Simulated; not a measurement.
Input, command and steps of a relaxation.

```yaml
crystal:
  lattice:
    - [4.7454783475, 0.0, 0.0]
    - [0.0, 5.1296018323, 0.0]
    - [0.0, 0.0, 3.1463162888]
  atoms:
    - { symbol: B, position: [0.0, 0.0, 0.0] }
    - { symbol: B, position: [0.5, 0.5, 0.5] }
    - { symbol: Pd, position: [0.2527230725, 0.3445926508, 0.0] }
    - { symbol: Pd, position: [0.7472769275, 0.6554073492, 0.0] }
    - { symbol: Pd, position: [0.7527230725, 0.1554073492, 0.5] }
    - { symbol: Pd, position: [0.2472769275, 0.8445926508, 0.5] }
basis:
  ecutwfc: 420
kpoints:
  mp_grid: { grid: [8, 8, 12] }
hamiltonian:
  xc: pbesol
scf:
  occupations: { method: gaussian, width: 0.1 }
output:
  forces: true
  stress: true
  eigenvalues: true
relax:
  adjacent_minimum: "off"
  f_tol: 0.008
  max_steps: 50
  cell: { stress_tol: 0.08, p_target: -3.0 }
```

```bash
dft run input.yaml --threads 1 --pin off --max-ram 2560MiB --backend cpu --events-out ev --progress --plain --runs-dir out
```

These are results of DFT PBEsol, scalar-relativistic, plane waves, PAW, not measurements.

Of 5 frames 5 are shown, positions in Å and forces in eV/Å; the SCF threshold varies from step to step. Steps run on the plane waves of an earlier cell, with a Pulay correction in the pressure. The basis is chosen afresh for the last frame, the zero of the energies, and at times for earlier ones too; energy and pressure can step there, also at an unchanged geometry. Where two frames share a geometry here, they differ by under 2 meV/atom and 0.3 GPa. The relaxation lowers the enthalpy F + PV at the target pressure, so the free energy itself can rise.

```xyz
6
Lattice="4.7455 0.0000 0.0000 0.0000 5.1296 0.0000 0.0000 0.0000 3.1463" Properties=species:S:1:pos:R:3:forces:R:3 pbc="T T T" step=1 free_energy_over_end_meV_per_atom=4.59 pressure_GPa=-5.66
B     0.0000    0.0000    0.0000    0.0000    0.0000    0.0000
B     2.3727    2.5648    1.5732    0.0000    0.0000    0.0000
Pd    1.1993    1.7676    0.0000    0.1008    0.0195    0.0000
Pd    3.5462    3.3620    0.0000   -0.1008   -0.0195    0.0000
Pd    3.5720    0.7972    1.5732    0.1008   -0.0195    0.0000
Pd    1.1734    4.3324    1.5732   -0.1008    0.0195    0.0000
6
Lattice="4.7210 0.0000 0.0000 0.0000 5.1017 0.0000 0.0000 0.0000 3.1364" Properties=species:S:1:pos:R:3:forces:R:3 pbc="T T T" step=2 free_energy_over_end_meV_per_atom=-0.32 pressure_GPa=-2.92
B     0.0000    0.0000    0.0000    0.0000    0.0000    0.0000
B     2.3605    2.5509    1.5682    0.0000    0.0000    0.0000
Pd    1.1957    1.7586    0.0000    0.0334   -0.0014    0.0000
Pd    3.5254    3.3431    0.0000   -0.0334    0.0014    0.0000
Pd    3.5562    0.7922    1.5682    0.0334    0.0014    0.0000
Pd    1.1648    4.3095    1.5682   -0.0334   -0.0014    0.0000
6
Lattice="4.7263 0.0000 0.0000 0.0000 5.1008 0.0000 0.0000 0.0000 3.1361" Properties=species:S:1:pos:R:3:forces:R:3 pbc="T T T" step=3 free_energy_over_end_meV_per_atom=-0.18 pressure_GPa=-2.99
B     0.0000    0.0000    0.0000    0.0000    0.0000    0.0000
B     2.3632    2.5504    1.5680    0.0000    0.0000    0.0000
Pd    1.2009    1.7559    0.0000    0.0141    0.0013    0.0000
Pd    3.5254    3.3449    0.0000   -0.0141   -0.0013    0.0000
Pd    3.5640    0.7945    1.5680    0.0141   -0.0013    0.0000
Pd    1.1623    4.3063    1.5680   -0.0141    0.0013    0.0000
6
Lattice="4.7296 0.0000 0.0000 0.0000 5.0996 0.0000 0.0000 0.0000 3.1358" Properties=species:S:1:pos:R:3:forces:R:3 pbc="T T T" step=4 free_energy_over_end_meV_per_atom=-0.10 pressure_GPa=-3.00
B     0.0000    0.0000    0.0000    0.0000    0.0000    0.0000
B     2.3648    2.5498    1.5679    0.0000    0.0000    0.0000
Pd    1.2042    1.7542    0.0000    0.0010    0.0010    0.0000
Pd    3.5255    3.3454    0.0000   -0.0010   -0.0010    0.0000
Pd    3.5690    0.7956    1.5679    0.0010   -0.0010    0.0000
Pd    1.1607    4.3040    1.5679   -0.0010    0.0010    0.0000
6
Lattice="4.7296 0.0000 0.0000 0.0000 5.0996 0.0000 0.0000 0.0000 3.1358" Properties=species:S:1:pos:R:3:forces:R:3 pbc="T T T" step=5 free_energy_over_end_meV_per_atom=0.00 pressure_GPa=-3.00
B     0.0000    0.0000    0.0000    0.0000    0.0000    0.0000
B     2.3648    2.5498    1.5679    0.0000    0.0000    0.0000
Pd    1.2042    1.7542    0.0000    0.0010    0.0011    0.0000
Pd    3.5255    3.3454    0.0000   -0.0010   -0.0011    0.0000
Pd    3.5690    0.7956    1.5679    0.0010   -0.0011    0.0000
Pd    1.1607    4.3040    1.5679   -0.0010    0.0011    0.0000
```

It took 2.2 min on 1 thread of Arm Neoverse V2, on a shared host, peak memory 0.66 GiB.